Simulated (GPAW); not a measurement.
The system is SiC (Moissanite).

```
Si C
1.0
     3.07600    0.00000    0.00000
    -1.53800    2.66389    0.00000
     0.00000    0.00000    5.04800
Si C
2 2
Direct
  0.66667 0.33333 0.50000
  0.33333 0.66667 0.00000
  0.66667 0.33333 0.88500
  0.33333 0.66667 0.38500
```

```yaml
Program: GPAW 26.7.0
Task: relaxation of cell and atoms
Functional: PBEsol
Dispersion: D3(BJ)+ATM
Potentials_or_basis: PAW data sets generated in the run's folder for this functional
Cutoff: 800 eV
Basis: pw
k_mesh: 7 × 7 × 4
Occupations: fermi-dirac, width 0.05 eV
Spin: no spin polarisation
```

At the start: pressure -1.8 GPa; volume 10.34 Å³/atom.

Question: How do energy, volume and symmetry change on relaxing?

Answer: Over 7 steps the energy falls by 9.6 meV/atom and the volume is 10.25 Å³/atom (-0.9 %); space group P6_3mc (No. 186, to 0.05 Å).

Step by step:
```csv
step,energy change (eV),largest force (eV/Å),pressure (GPa),volume (Å³)
1,0.0000,0.7581,-1.77,41.36
2,-0.0268,0.4153,-1.71,41.31
3,-0.0375,0.0612,-1.21,41.20
4,-0.0379,0.0069,-1.07,41.18
5,-0.0382,0.0247,-0.67,41.11
6,-0.0384,0.0250,-0.12,41.01
7,-0.0384,0.0084,0.04,40.98
```

Final structure:
```cif
data_structure
_symmetry_space_group_name_H-M 'P 1'
_symmetry_Int_Tables_number 1
_cell_length_a 3.0671
_cell_length_b 3.0671
_cell_length_c 5.0304
_cell_angle_alpha 90.000
_cell_angle_beta 90.000
_cell_angle_gamma 120.000
_cell_volume 40.98
loop_
_atom_site_label
_atom_site_type_symbol
_atom_site_fract_x
_atom_site_fract_y
_atom_site_fract_z
_atom_site_occupancy
Si1 Si 0.66667 0.33333 0.50453 1
Si2 Si 0.33333 0.66667 0.00453 1
C1 C 0.66667 0.33333 0.88047 1
C2 C 0.33333 0.66667 0.38047 1
```

Caveat: the real-space grid changes only in steps as the cell moves.

The GPAW run behind this (4 atoms in its input) needed 2.7 min (wall time) on one thread of Intel Xeon Platinum 8488C (Sapphire Rapids). The host was shared with other jobs, which can slow a run.
